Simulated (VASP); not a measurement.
Write the native input for VASP 6.6.1 that does the following.

| Item | Value |
| --- | --- |
| Task | density of states |
| Functional | BLYP |
| Potentials or basis | VASP PAW PBE potentials, release 64 (Bi_d_GW, In_d_GW) |
| Cutoff | 600 eV |
| k mesh | 5 × 5 × 5 |
| Occupations | methfessel-paxton, width 0.2 eV |
| Spin | spin-orbit coupling, no magnetisation |
| k mesh for the DOS | 8 × 8 × 8 |
| Occupations for the DOS | tetrahedron |
| Further INCAR settings | ALGO = Normal; EDIFF = 1e-06 |

The system is InBi.

```
Bi In
1.0
     0.00000    3.29079    3.29079
     3.29079    0.00000    3.29079
     3.29079    3.29079    0.00000
Bi In
1 1
Direct
  0.75000 0.75000 0.75000
  0.00000 0.00000 0.00000
```

Measurements of this composition are mostly on another form, of space group No. 129.

The cell isn't the ideal one: volume scaled by 0.92.

One way to write it, as run:

POSCAR

```
InBi
4.6539
    0.000000000000      0.707104053246      0.707104053246
    0.707104053246      0.000000000000      0.707104053246
    0.707104053246      0.707104053246      0.000000000000
Bi In
1 1
Direct
    0.7500000000      0.7500000000      0.7500000000
    0.0000000000      0.0000000000      0.0000000000
```

INCAR.step1

```
  PREC = Accurate
  ENCUT = 600
  EDIFF = 1E-6
  ISMEAR = 1
  SIGMA = 0.2
  LREAL = F
  LASPH = T
  NELM = 80
  ALGO = Normal
  ISIF = 2
  LWAVE = F
  LCHARG = T
  MAGMOM = 0 0 0 0 0 0
  LSORBIT = T
  GGA_COMPAT = F
  GGA = B5
  ALDAX = 1.0
  AGGAX = 1.0
  AGGAC = 1.0
  ALDAC = 0.0
```

KPOINTS.step1

```
Automatic mesh
0
Gamma
  5 5 5
```

INCAR.step2

```
  PREC = Accurate
  ENCUT = 600
  EDIFF = 1E-6
  ISMEAR = -5
  SIGMA = 0.2
  LREAL = F
  LASPH = T
  NELM = 80
  ALGO = Normal
  ISIF = 2
  LWAVE = F
  LCHARG = F
  MAGMOM = 0 0 0 0 0 0
  LORBIT = 10
  LSORBIT = T
  GGA_COMPAT = F
  GGA = B5
  ALDAX = 1.0
  AGGAX = 1.0
  AGGAC = 1.0
  ALDAC = 0.0
  NEDOS = 1001
  ICHARG = 11
```

KPOINTS.step2

```
Automatic mesh
0
Gamma
  8 8 8
```

Potentials or basis: VASP PAW PBE potentials, release 64 (Bi_d_GW, In_d_GW).

Run with:

```console
$ cat potpaw_PBE.64/Bi_d_GW/POTCAR potpaw_PBE.64/In_d_GW/POTCAR > POTCAR
$ cp INCAR.step1 INCAR
$ cp KPOINTS.step1 KPOINTS
$ mpirun -np 1 vasp_ncl > vasp.out
$ cp INCAR.step2 INCAR
$ cp KPOINTS.step2 KPOINTS
$ mpirun -np 1 vasp_ncl > vasp.out
```

It gave:

| Quantity | Value |
| --- | --- |
| Valence electrons inside the program's atomic spheres | Bi 15.00; In 11.46 |

It took 7.6 min on 1 thread of Intel(R) Xeon(R) Platinum 8488C (Sapphire Rapids), on a shared host, peak memory 0.6 GiB.
